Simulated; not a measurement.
**K2Te with a K vacancy: which input changes reach the field gradients?**

Cell: a supercell of K2Te (antifluorite type, Fm-3m) built from a COD entry, with all atoms left at the host's positions.

```
K Te
1.0
     0.00000    8.15200    8.15200
     8.15200    0.00000    8.15200
     8.15200    8.15200    0.00000
K Te
15 8
Direct
  0.12500 0.12500 0.62500
  0.12500 0.62500 0.12500
  0.12500 0.62500 0.62500
  0.62500 0.12500 0.12500
  0.62500 0.12500 0.62500
  0.62500 0.62500 0.12500
  0.62500 0.62500 0.62500
  0.37500 0.37500 0.37500
  0.37500 0.37500 0.87500
  0.37500 0.87500 0.37500
  0.37500 0.87500 0.87500
  0.87500 0.37500 0.37500
  0.87500 0.37500 0.87500
  0.87500 0.87500 0.37500
  0.87500 0.87500 0.87500
  0.00000 0.00000 0.00000
  0.00000 0.00000 0.50000
  0.00000 0.50000 0.00000
  0.00000 0.50000 0.50000
  0.50000 0.00000 0.00000
  0.50000 0.00000 0.50000
  0.50000 0.50000 0.00000
  0.50000 0.50000 0.50000
```

Atoms are numbered from 1 in the order listed; like atoms form one site, named after its first atom.

Reference run. The numbers come from a DFT calculation (PBE, plane waves and PAW, scalar-relativistic, 420 eV cutoff, Γ-centred 2×2×2 k-points, Fermi–Dirac smearing 0.01 eV, cell charge -1).

It gives V_zz (10²¹ V/m²) Te16 -6.07 (η 0.00), K9 0.27 (η 0.62), among others. Each of these runs changes the input as listed (caps on SCF iterations aside):

A. total_charge: -1 → 0; scf.occupations.method: fermi_dirac → gaussian
B. scf.max_iter: not typed → 2

Q: Which of these changes matter for the gradients?

A: 

```
run  Te16 V_zz (η)   K9 V_zz (η)  largest change of a gradient tensor, all atoms                                                                                                                                      note
  A   18.12 (0.00)  -0.19 (0.91)                                              24  converged; neutral cell; no gap left; on K9 the largest value lies along another axis; odd number of electrons without spin polarisation
  B              –             –                                               –                                                                                                                             not converged
```

Run A moves a gradient tensor by up to 24.18, on Te16 (V_zz from -6.07 to 18.12). Run B holds a cap of too few SCF iterations.

Run A changes total_charge, scf.occupations together, so the table can't tell their shares apart.

On the reference run: The defect repeats with the cell of 23 atoms, so it feels its images: sites between two images don't show the values beside a lone defect, and zeros or small values of η there can come from the images' arrangement. A uniform background compensates the cell's charge. Without spin–orbit coupling the gradients at and beside Te can be off by some per cent, at some sites by more. The neighbours have not yet relaxed around the defect (largest force 0.30 eV/Å), so a real crystal will differ.

Time and hardware: 3 timed runs behind this (inputs of 23 atoms; 1 unconverged or failed) lasted 10 to 27 s of wall time each, on one thread of AMD EPYC 9R45 (Zen 5). Launch command: `dft run input.yaml --threads 1 --pin off --max-ram 3072MiB --backend cpu --events-out ev --progress --plain --runs-dir out`. The machines were shared, so the times are rough. The program was a development build.
